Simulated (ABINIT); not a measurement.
# EuS (Fm-3m) in ABINIT: notebook

The runs below take EuS through single point, with LDA, PBEsol, PBE.

Everything below comes from runs of ABINIT 10.8.3 (patched build). Logs are shortened: lines on timing, memory, paths and dates and some standing lists are left out, and cuts for length are marked. The log counts tension as positive stress, the text compression.

**Experimental background.**

“Crystal-field mediated electronic transitions of EuS up to 35 GPa”, 2022, pmc:8786971 reports, for a powder of EuS at 300 K: band gap 1.72 eV (optical).

The runs below are set against these values where they give the same quantity.

## 1. The crystal as given

The structure is cubic, space group Fm-3m (No. 225). Conventional cell: a = 5.957 Å, b = 5.957 Å, c = 5.957 Å, α = 90.00°, β = 90.00°, γ = 90.00°. Eu (site symmetry m-3m) has 6 S at 2.98 Å as nearest neighbours. Around S (site symmetry m-3m) lie 6 Eu at 2.98 Å.

## 2. Single point, LDA, collinear spin, ferromagnetic start

Input file run.abi:

```
pp_dirpath "./"
pseudos "Eu.LDA_PW-JTH.xml, S.LDA_PW-JTH.xml"

acell 3*1.0 Angstrom
rprim
     0.0000000000     2.9785000000     2.9785000000
     2.9785000000     0.0000000000     2.9785000000
     2.9785000000     2.9785000000     0.0000000000
ntypat 2
znucl 63 16
natom 2
typat 1 2
xred
     0.0000000000     0.0000000000     0.0000000000
     0.5000000000     0.5000000000     0.5000000000

ecut 25.0
pawecutdg 47.0

kptopt 1
ngkpt 6 6 6
nshiftk 1
shiftk 0.0 0.0 0.0

ixc 7

nband 21
occopt 3
tsmear 0.05 eV

nsppol 2
spinat
     0.0000000000     0.0000000000     7.0000000000
     0.0000000000     0.0000000000     0.0000000000

nstep 100
tolvrs 1.0e-9

iomode 3
prtwf 0
prtden 0
prteig 0
prtebands 0
enunit 1
```

Potentials or basis: JTH PAW LDA v2.0.

Started as:

```bash
$ abinit run.abi > log 2>&1
```

run.abo:

```text
.Version 10.8.3 of ABINIT
 Symmetries : space group Fm -3 m (#225); Bravais cF (face-center cubic)
================================================================================
 Values of the parameters that define the memory need of the present run
     intxc =       0    ionmov =       0      iscf =      17    lmnmax =      32
     lnmax =       8     mgfft =      36  mpssoang =       4    mqgrid =    3001
     natom =       2  nloc_mem =       2    nspden =       2   nspinor =       1
    nsppol =       2      nsym =      48    n1xccc =       1    ntypat =       2
    occopt =       3   xclevel =       1
       mpw =        2158          nfft =       46656          nkpt =          16
 PAW method is used; the additional fine FFT grid is defined by:
   mgfftf=        50    nfftf =    125000
================================================================================
================================================================================

--------------------------------------------------------------------------------
------------- Echo of variables that govern the present computation ------------
--------------------------------------------------------------------------------
 -outvars: echo values of preprocessed input variables --------
            acell      1.8897261259E+00  1.8897261259E+00  1.8897261259E+00 Bohr
              amu      1.51965000E+02  3.20660000E+01
             ecut      2.50000000E+01 Hartree
           enunit           1
              ixc           7
         kptrlatt        6    0    0      0    6    0      0    0    6
          kptrlen      4.77598243E+01
            natom           2
            nband          21
            ngfft          36      36      36
          ngfftdg          50      50      50
             nkpt          16
           nspden           2
           nsppol           2
            nstep         100
             nsym          48
           ntypat           2
           occopt           3
        pawecutdg      4.70000000E+01 Hartree
           prtden           0
        prtebands           0
           prteig           0
            prtwf           0
            rprim      0.0000000000E+00  2.9785000000E+00  2.9785000000E+00
                       2.9785000000E+00  0.0000000000E+00  2.9785000000E+00
                       2.9785000000E+00  2.9785000000E+00  0.0000000000E+00
          spgroup         225
           spinat      0.0000000000E+00  0.0000000000E+00  7.0000000000E+00
                       0.0000000000E+00  0.0000000000E+00  0.0000000000E+00
           tolvrs      1.00000000E-09
           tsmear      1.83746611E-03 Hartree
            typat      1  2
           useylm           1
           xangst      0.0000000000E+00  0.0000000000E+00  0.0000000000E+00
                       2.9785000000E+00  2.9785000000E+00  2.9785000000E+00
            xcart      0.0000000000E+00  0.0000000000E+00  0.0000000000E+00
                       5.6285492660E+00  5.6285492660E+00  5.6285492660E+00
             xred      0.0000000000E+00  0.0000000000E+00  0.0000000000E+00
                       5.0000000000E-01  5.0000000000E-01  5.0000000000E-01
            znucl       63.00000   16.00000

================================================================================

 chkinp: Checking input parameters for consistency.

================================================================================
== DATASET  1 ==================================================================

--- !DatasetInfo
iteration_state: {dtset: 1, }
dimensions: {natom: 2, nkpt: 16, mband: 21, nsppol: 2, nspinor: 1, nspden: 2, mpw: 2158, }
cutoff_energies: {ecut:  25.0, pawecutdg:  47.0, }
electrons: {nelect:   2.30000000E+01, charge:   0.00000000E+00, occopt:   3.00000000E+00, tsmear:   1.83746611E-03, }
meta: {optdriver: 0, ionmov: 0, optcell: 0, iscf: 17, paral_kgb: 0, }
...

 Exchange-correlation functional for the present dataset will be:
  LDA: Perdew-Wang 92 LSD fit to Ceperley-Alder data - ixc=7
  J.P.Perdew and Y.Wang, PRB 45, 13244 (1992)

 Real(R)+Recip(G) space primitive vectors, cartesian coordinates (Bohr,Bohr^-1):
 R(1)=  0.0000000  5.6285493  5.6285493  G(1)= -0.0888328  0.0888328  0.0888328
 R(2)=  5.6285493  0.0000000  5.6285493  G(2)=  0.0888328 -0.0888328  0.0888328
 R(3)=  5.6285493  5.6285493  0.0000000  G(3)=  0.0888328  0.0888328 -0.0888328
 Unit cell volume ucvol=  3.5663126E+02 bohr^3
 Angles (23,13,12)=  6.00000000E+01  6.00000000E+01  6.00000000E+01 degrees

 Coarse grid specifications (used for wave-functions):

 getcut: wavevector=  0.0000  0.0000  0.0000  ngfft=  36  36  36
         ecut(hartree)=     25.000   => boxcut(ratio)=   2.00935

 Fine grid specifications (used for densities):

 getcut: wavevector=  0.0000  0.0000  0.0000  ngfft=  50  50  50
[... 92 lines left out ...]
lattice_lengths: [   7.95997,    7.95997,    7.95997, ]
lattice_angles: [ 60.000,  60.000,  60.000, ] # degrees, (23, 13, 12)
lattice_volume:   3.5663126E+02
convergence: {deltae:  3.510E-12, res2:  2.389E-11, residm:  1.479E-04, diffor: null, }
etotal    :  -1.07022454E+02
entropy   :   0.00000000E+00
fermie    :   1.54132569E-01
cartesian_stress_tensor: # hartree/bohr^3
- [  4.44545532E-04,   0.00000000E+00,   0.00000000E+00, ]
- [  0.00000000E+00,   4.44545532E-04,   0.00000000E+00, ]
- [  0.00000000E+00,   0.00000000E+00,   4.44545532E-04, ]
pressure_GPa:  -1.3079E+01
xred      :
- [  0.0000E+00,   0.0000E+00,   0.0000E+00, Eu]
- [  5.0000E-01,   5.0000E-01,   5.0000E-01,  S]
cartesian_forces: # hartree/bohr
- [ -0.00000000E+00,  -0.00000000E+00,  -0.00000000E+00, ]
- [ -0.00000000E+00,  -0.00000000E+00,  -0.00000000E+00, ]
force_length_stats: {min:   0.00000000E+00, max:   0.00000000E+00, mean:   0.00000000E+00, }
...

 Integrated electronic and magnetization densities in atomic spheres:
 ------------------------------------------------------------------------------------------------------------
 Radius=ratsph(iatom), smearing ratsm=  0.0000. Diff(up-dn)=approximate z local magnetic moment.
    Atom    Radius    up_density   dn_density  Total(up+dn)  Diff(up-dn)
    1 Eu   2.52170     7.310909     7.157757     14.468667     0.153152
    2  S   1.90380     1.772104     1.772891      3.544995    -0.000786
 ------------------------------------------------------------------------------------------------------------
  Sum:                 9.083014     8.930648     18.013662     0.152366
 Total magnetization (from the atomic spheres):                0.152366
 Total magnetization (exact up - dn):                          0.142351

================================================================================

 ----iterations are completed or convergence reached----

 Mean square residual over all n,k,spin=   22.024E-08; max=  14.793E-05
 reduced coordinates (array xred) for    2 atoms
       0.000000000000      0.000000000000      0.000000000000
       0.500000000000      0.500000000000      0.500000000000
 rms dE/dt=  0.0000E+00; max dE/dt=  0.0000E+00; dE/dt below (all hartree)
    1       0.000000000000      0.000000000000      0.000000000000
    2       0.000000000000      0.000000000000      0.000000000000

 cartesian coordinates (angstrom) at end:
    1      0.00000000000000     0.00000000000000     0.00000000000000
    2      2.97850000000000     2.97850000000000     2.97850000000000

 cartesian forces (hartree/bohr) at end:
[... 6 lines left out ...]
    2     -0.00000000000000    -0.00000000000000    -0.00000000000000
 frms,max,avg= 0.0000000E+00 0.0000000E+00   0.000E+00  0.000E+00  0.000E+00 e/A
 length scales=  1.889726125908  1.889726125908  1.889726125908 bohr
              =  1.000000000000  1.000000000000  1.000000000000 angstroms
 Fermi (or HOMO) energy (eV) =   4.19416   Average Vxc (eV)=  -9.96620
 Eigenvalues (   eV  ) for nkpt=  16  k points, SPIN UP:
 kpt#   1, nband= 21, wtk=  0.00463, kpt=  0.0000  0.0000  0.0000 (reduced coord)
 -37.08209  -15.86944  -15.86944  -15.86944   -9.26735    1.45448    1.45448    1.45448
   3.65272    4.28612    4.28612    4.28612    4.58138    4.58138    4.58138    4.99763
   5.26352    5.26352    5.26352    6.13648    6.13648
 prteigrs : prtvol=0 or 1, do not print more k-points.

 Eigenvalues (   eV  ) for nkpt=  16  k points, SPIN DOWN:
 kpt#   1, nband= 21, wtk=  0.00463, kpt=  0.0000  0.0000  0.0000 (reduced coord)
 -37.01849  -15.82396  -15.82396  -15.82396   -9.27095    1.45320    1.45320    1.45320
   4.26543    4.26543    4.26543    4.52612    4.52612    4.52612    4.57752    5.00370
   5.30631    5.30631    5.30631    6.07258    6.07258
 prteigrs : prtvol=0 or 1, do not print more k-points.

--- !EnergyTerms
iteration_state     : {dtset: 1, }
comment             : Components of total free energy in Hartree
kinetic             :  1.57204942088943E+01
hartree             :  2.62536311105736E+01
xc                  : -9.31583680131579E+00
Ewald energy        : -7.60580391884809E+01
psp_core            :  5.33411447565380E+00
local_psp           : -6.05436927086292E+01
PAW spherical_terms : -8.40160667261036E+00
internal            : -1.07010935575915E+02
'-kT*entropy'       : -1.15176239811520E-02
total_energy        : -1.07022453199896E+02
total_energy_eV     : -2.91222931101479E+03
...

--- !EnergyTermsDC
iteration_state     : {dtset: 1, }
comment             : '"Double-counting" decomposition of free energy'
band_energy         : -5.75985995246162E+00
Ewald energy        : -7.60580391884809E+01
psp_core            :  5.33411447565380E+00
xc_dc               : -2.44026834425358E+01
PAW spherical_terms : -6.12446818256810E+00
internal            : -1.07010936290393E+02
'-kT*entropy'       : -1.15176239811520E-02
total_energy_dc     : -1.07022453914374E+02
total_energy_dc_eV  : -2.91222933045673E+03
...

--- !EnergyTermsWithPAWCore
iteration_state     : {dtset: 1, }
comment             : 'Components of total free energy, including PAW core contributions'
Total energy        : -1.12349794790983E+04
Total energy DC     : -1.12349794798128E+04
Total energy (eV)   : -3.05719366071414E+05
Total energy DC (eV): -3.05719366090856E+05
...

 Cartesian components of stress tensor (hartree/bohr^3)
  sigma(1 1)=  4.44545532E-04  sigma(3 2)=  0.00000000E+00
  sigma(2 2)=  4.44545532E-04  sigma(3 1)=  0.00000000E+00
  sigma(3 3)=  4.44545532E-04  sigma(2 1)=  0.00000000E+00

-Cartesian components of stress tensor (GPa)         [Pressure= -1.3079E+01 GPa]
- sigma(1 1)=  1.30789811E+01  sigma(3 2)=  0.00000000E+00
- sigma(2 2)=  1.30789811E+01  sigma(3 1)=  0.00000000E+00
- sigma(3 3)=  1.30789811E+01  sigma(2 1)=  0.00000000E+00

== END DATASET(S) ==============================================================
================================================================================

 -outvars: echo values of variables after computation  --------
            acell      1.8897261259E+00  1.8897261259E+00  1.8897261259E+00 Bohr
           etotal     -1.0702245391E+02
            fcart     -0.0000000000E+00 -0.0000000000E+00 -0.0000000000E+00
                      -0.0000000000E+00 -0.0000000000E+00 -0.0000000000E+00
            rprim      0.0000000000E+00  2.9785000000E+00  2.9785000000E+00
                       2.9785000000E+00  0.0000000000E+00  2.9785000000E+00
                       2.9785000000E+00  2.9785000000E+00  0.0000000000E+00
           strten      4.4454553207E-04  4.4454553207E-04  4.4454553207E-04
                       0.0000000000E+00  0.0000000000E+00  0.0000000000E+00
           xangst      0.0000000000E+00  0.0000000000E+00  0.0000000000E+00
                       2.9785000000E+00  2.9785000000E+00  2.9785000000E+00
             xred      0.0000000000E+00  0.0000000000E+00  0.0000000000E+00
                       5.0000000000E-01  5.0000000000E-01  5.0000000000E-01
 Calculation completed.
```

Wall time 2.1 min (1 thread of Arm Neoverse V2, shared host); peak memory 0.17 GiB.

Results:

```yaml
Free_energy: -2912.2293 eV
Pressure: -13.1 GPa
Band_gap_on_the_k_mesh: none (metal or under the smearing width)
Net_moment: 0.14 μB per cell
Site_moments: Eu +0.15; S -0.00 μB
Valence_electrons_inside_the_program's_atomic_spheres: Eu 14.47; S 3.54
```

Caveat: spin-orbit coupling is left out, which moves the levels of the heavy elements; the moment fell far below its start of 7 μB, so a state of higher moment may lie lower in energy; without U or exact exchange the f levels are misplaced, which can close gaps and shift moments and volumes. The state reached can hang on the start; a lower one may exist.

## 3. Single point, PBEsol, collinear spin, ferromagnetic start

Input file run.abi:

```
pp_dirpath "./"
pseudos "Eu.GGA_PBE-JTH.xml, S.GGA_PBE-JTH.xml"

acell 4.2122350955 4.2122350955 4.2122350955 Angstrom
rprim
     0.0000000000     0.7071067812     0.7071067812
     0.7071067812     0.0000000000     0.7071067812
     0.7071067812     0.7071067812     0.0000000000
ntypat 2
znucl 63 16
natom 2
typat 1 2
xred
     0.0000000000     0.0000000000     0.0000000000
     0.5000000000     0.5000000000     0.5000000000

ecut 25.0
pawecutdg 47.0

kptopt 1
ngkpt 5 5 5
nshiftk 1
shiftk 0.0 0.0 0.0

ixc -116133

nband 21
occopt 3
tsmear 0.05 eV

nsppol 2
spinat
     0.0000000000     0.0000000000     7.0000000000
     0.0000000000     0.0000000000     0.0000000000

nstep 100
tolvrs 1.0e-9

iomode 3
prtwf 0
prteig 0
prtebands 0
enunit 2
prtden 1
prtvha 1
prtvclmb 1
prtpot 1
```

Potentials or basis: JTH PAW PBE v2.0.

Started as:

```bash
$ abinit run.abi > log 2>&1
```

It took 3.2 min on 1 thread of Arm Neoverse V2, shared host; peak memory 0.2 GiB.

Results (log left out):

- Free energy: -2904.3899 eV
- Pressure: -8.8 GPa
- Band gap on the k mesh: none (metal or under the smearing width)
- Net moment: 1.30 μB per cell
- Site moments: Eu +1.28; S -0.01 μB
- Valence electrons inside the program's atomic spheres: Eu 14.47; S 3.55

Levels at points of the mesh, in eV from the Fermi level:
Spin up:
| k point | band 10 | band 11 | band 12 | band 13 | band 14 | band 15 |
| --- | --- | --- | --- | --- | --- | --- |
| (0.00, 0.00, 0.00) | -0.36 | -0.36 | -0.36 | 0.51 | 0.73 | 0.73 |
Spin down:
| k point | band 8 | band 9 | band 10 | band 11 | band 12 | band 13 | band 14 | band 15 |
| --- | --- | --- | --- | --- | --- | --- | --- | --- |
| (0.00, 0.00, 0.00) | -2.97 | -0.07 | -0.07 | -0.07 | 0.60 | 0.87 | 0.87 | 0.87 |

Caveat: the k mesh is coarse (spacing up to 0.37 Å⁻¹), so the values aren't converged; the PAW data sets were made with another functional, which shifts forces and pressure a little; spin-orbit coupling is left out, which moves the levels of the heavy elements; the moment fell far below its start of 7 μB, so a state of higher moment may lie lower in energy; a cell with one magnetic atom can't hold antiferromagnetic order, which such compounds often take; without U or exact exchange the f levels are misplaced, which can close gaps and shift moments and volumes.

## 4. Single point, PBEsol, collinear spin, ferromagnetic start

Input file run.abi:

```
# Pseudopotentials
pp_dirpath "./"
pseudos "Eu.GGA_PBE-JTH.xml, S.GGA_PBE-JTH.xml"

# Structure
acell 3*1.0 Angstrom
rprim
     0.0000000000     2.9785000000     2.9785000000
     2.9785000000     0.0000000000     2.9785000000
     2.9785000000     2.9785000000     0.0000000000
ntypat 2
znucl 63 16
natom 2
typat 1 2
xred
     0.0000000000     0.0000000000     0.0000000000
     0.5000000000     0.5000000000     0.5000000000

# Plane-wave basis
ecut 680.284656 eV
pawecutdg 47.0

# k points
kptopt 1
ngkpt 3 3 3
nshiftk 1
shiftk 0.0 0.0 0.0

# Exchange and correlation
ixc -116133

# Bands and occupations
nband 21
occopt 3
tsmear 0.05 eV

# Spin
nsppol 2
spinat
     0.0000000000     0.0000000000     7.0000000000
     0.0000000000     0.0000000000     0.0000000000

# SCF cycle
nstep 100
tolvrs 1.0e-9

# Output
iomode 3
prtwf 0
prtden 0
prteig 0
prtebands 0
enunit 2
prtvol 2
```

Started as:

```bash
$ abinit run.abi > log 2>&1
```

Run time: 85 s. Hardware: 1 thread of Arm Neoverse V2, shared host; peak memory 0.17 GiB.

The run converged. Its results:

```yaml
Free_energy: -2903.8507 eV
Pressure: -10.1 GPa
Band_gap_on_the_k_mesh: none (metal or under the smearing width)
Net_moment: 0.48 μB per cell
Site_moments: Eu +0.50; S -0.00 μB
Valence_electrons_inside_the_program's_atomic_spheres: Eu 14.45; S 3.55
```

Levels at points of the mesh, in eV from the Fermi level:
Spin up:
| k point | band 10 | band 11 | band 12 | band 13 | band 14 | band 15 |
| --- | --- | --- | --- | --- | --- | --- |
| (0.00, 0.00, 0.00) | -0.67 | -0.67 | -0.13 | 0.84 | 1.00 | 1.00 |
Spin down:
| k point | band 9 | band 10 | band 11 | band 12 | band 13 | band 14 |
| --- | --- | --- | --- | --- | --- | --- |
| (0.00, 0.00, 0.00) | -0.04 | 0.07 | 0.07 | 0.07 | 0.84 | 1.09 |

Caveat: the k mesh is coarse (spacing up to 0.61 Å⁻¹), so the values aren't converged; the PAW data sets were made with another functional, which shifts forces and pressure a little; spin-orbit coupling is left out, which moves the levels of the heavy elements; the moment fell far below its start of 7 μB, so a state of higher moment may lie lower in energy; a cell with one magnetic atom can't hold antiferromagnetic order, which such compounds often take; without U or exact exchange the f levels are misplaced, which can close gaps and shift moments and volumes. With open d or f shells a metallic result of PBEsol can be an artefact of self-interaction; +U or a hybrid may open a gap.

(Continued in part 2 of 2.)
